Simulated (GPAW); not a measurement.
Runs of GPAW 26.7.0 on FeO (Wuestite). It takes space group Fm-3m (No. 225, cubic). The conventional cell has a = 4.311 Å, b = 4.311 Å, c = 4.311 Å, α = 90.00°, β = 90.00°, γ = 90.00°. Fe (site symmetry m-3m) has 6 O at 2.16 Å as nearest neighbours. O (site symmetry m-3m) is surrounded by 6 Fe at 2.16 Å. 

```tsv
task	level	cell	optimizer	fmax	max steps	convergence	band path	gap on the mesh (eV)	pressure (GPa)	moment (μB)	relaxed volume (Å³/atom)
relaxation of cell and atoms	RPBE+D4	relaxed	LBFGS	0.05 eV/Å	60	density=1e-05 forces=0.0001	-	none	0.0	4.00	(a)
band structure	revPBE	as given	-	-	-	-	GXWKGLUWLK,UX	-	5.2	4.00	-
relaxation of cell and atoms	revPBE+D3(BJ)	relaxed	BFGS	0.02 eV/Å	40	density=1e-05 forces=0.0001	-	none	0.0	4.00	(b)
band structure	RPBE	as given	-	-	-	-	GXWKGLUWLK,UX	-	6.7	4.00	-
relaxation of cell and atoms	revPBE	relaxed	FIRE	0.05 eV/Å	40	density=1e-05 forces=0.0001	-	none	0.4	4.00	10.27
```

Alike in all rows: potentials or basis the program's PAW data sets (release 1.2.1) made for this functional, pw; spin collinear, ferromagnetic start; k mesh 11 × 11 × 11; cutoff (eV) 800; smearing fermi-dirac 0.05 eV.

Problem. Estimate the missing entries.

Solution. (a) 9.89; (b) 9.94.

Caveats: a cell with one magnetic atom can't hold antiferromagnetic order, which such compounds often take; semilocal functionals often make such compounds metallic where correlation or magnetic order opens a gap, which also shifts bond lengths; each step starts from the last one's moments, so a moment once lost doesn't come back (some runs); the real-space grid changes only in steps as the cell moves (some runs); pairwise dispersion overbinds metals, which lowers pressure and volume (some runs).

A gap of «none» marks a metal or a gap under the smearing width.

Runs at the PBE level aren't shown here.

Wall-clock times with 2 atoms in the input: RPBE band structure, 37 s; revPBE band structure, 47 s; revPBE+D3(BJ) cell relaxation, 56 s; revPBE cell relaxation, 90 s; RPBE+D4 cell relaxation, 2.1 min. They ran on one thread of Intel Xeon Platinum 8488C (Sapphire Rapids). The times give a sense of scale, and aren't a controlled comparison. The hosts were shared with other jobs.
